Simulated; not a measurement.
Zn2SeS:

```
Se Zn S
1.0
     3.90929    0.00000    0.00000
     0.00000    3.90929    0.00000
     0.00000    0.00000    5.52212
Se Zn S
1 2 1
Direct
  0.00000 0.00000 0.50000
  0.00000 0.50000 0.23694
  0.50000 0.00000 0.76306
  0.50000 0.50000 0.00000
```

The cell comes from a database or a generator and needn't be the stable form of this composition.

Base run:

```yaml
Program: an electronic-structure code
Functional: PBE0
Potentials_or_basis: built-in PAW
Cutoff: 420 eV
Density_cutoff: 1680 eV
k_mesh: 6 × 6 × 4
Occupations: fermi-dirac, width 0.05 eV
Spin: no spin polarisation
```

Its results: band gap on the k mesh 3.40 eV, direct; largest force 0.017 eV/Å.

**Question.** The run is repeated on the same cell with these changes: functional from PBE0 to HSE06. What comes out?

**Answer.** Band gap on the k mesh 2.76 eV, direct; largest force 0.018 eV/Å.

Caveats: the PAW data sets come from PBE, with cores solved anew for the run's functional, which leaves a small shift of forces and pressure.

Not every run made on this cell is shown here.

Wall time of the runs with 4 atoms in the input: PBE0 band structure, 1.8 min; HSE06 band structure, 1.8 min. They ran on one NVIDIA H100 GPU, with 2 threads of AMD EPYC 7R13 (Zen 3). This isn't a like-for-like benchmark. The hosts were shared with other jobs. The program was a development build.
